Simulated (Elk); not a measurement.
## SnSe2: interstitial charge against volume per atom

All results are calculated (Elk 11.2.3 patched). All-electron APW+lo DFT of a crystal at fixed atoms; charges and moments inside the muffin-tin spheres and between them, moments signed along the start.

Cell of the first row (space group P-3m1, No. 164):
```
CELL_PARAMETERS angstrom
3.76350 0.00000 0.00000
-1.88170 3.25930 0.00000
0.00000 0.00000 6.35350
ATOMIC_POSITIONS crystal
Sn 0.00000 0.00000 0.00000
Se 0.66667 0.33333 0.75710
Se 0.33333 0.66667 0.24290
```

Settings of every row: method all-electron APW+lo; functional PBE; relativity scalar; k mesh 7x7x4; filling fermi-dirac; smearing width 0.0272 eV; radius times cutoff 8; density cutoff 16 1/bohr; wave l max 10; potential l max 7; inner l max 3; radial mesh scale 2; empty states per atom 8; radial step 4; loop limit 120; point nuclei yes; added local orbitals none.

Atom:
```csv
element,start moment (sign of the seed field),sphere radius (Å)
Sn,0,1.3018
Se,0,1.2012
Se,0,1.2012
```

Limits: a layered crystal: even scaling strains the bonds within the layers, so this curve is stiffer than the crystal under pressure; the cell comes from a prototype or a list of computed structures and needn't be the stable phase.

```csv
row,volume per atom (Å³),interstitial charge (electrons)
1,25.978,5.9454
2,26.53,6.0004
3,27.083,?
4,27.359,6.0764
5,27.636,6.1002
6,27.912,6.1231
7,28.188,6.1454
8,28.741,6.1878
9,29.294,6.2275
```

Question: what interstitial charge should row 3 give?

Worked fit of interstitial charge. Take t = volume per atom − 28, in Å³. The shown rows have t = -2.022, -1.47, -0.641, -0.364, -0.088, 0.188, 0.741, 1.294. Least squares give interstitial charge = 6.13043 + 0.081328 × t − 0.004981 × t² electrons; a straight line predicts inner rows, each left out in turn, worse (root mean square 0.0045 against 0.00023 electrons). The rows lie off it by -0.0002, 0.0003, 0.0001, 0.0000, -0.0001, -0.0001, -0.0002, 0.0002. The withheld row has t = -0.917, so the fit gives 6.13043 + 0.081328 × (-0.917) − 0.004981 × (-0.917)² = 6.0517 electrons.

The calculation gave 6.0519 electrons. The fit lies 0.0002 electrons (0.071 % of the column's range) below it; its largest miss of a shown row is 0.0003 electrons.

Run times: 9 timed runs behind this (inputs of 3 atoms) took 40 s to 3.8 min of wall time each (median 1.7 min), on one thread of Arm Neoverse N1 or Intel Xeon 6975P-C (Granite Rapids). Launch command: `OMP_NUM_THREADS=1 elk`. The hosts were shared, so the times are rough.
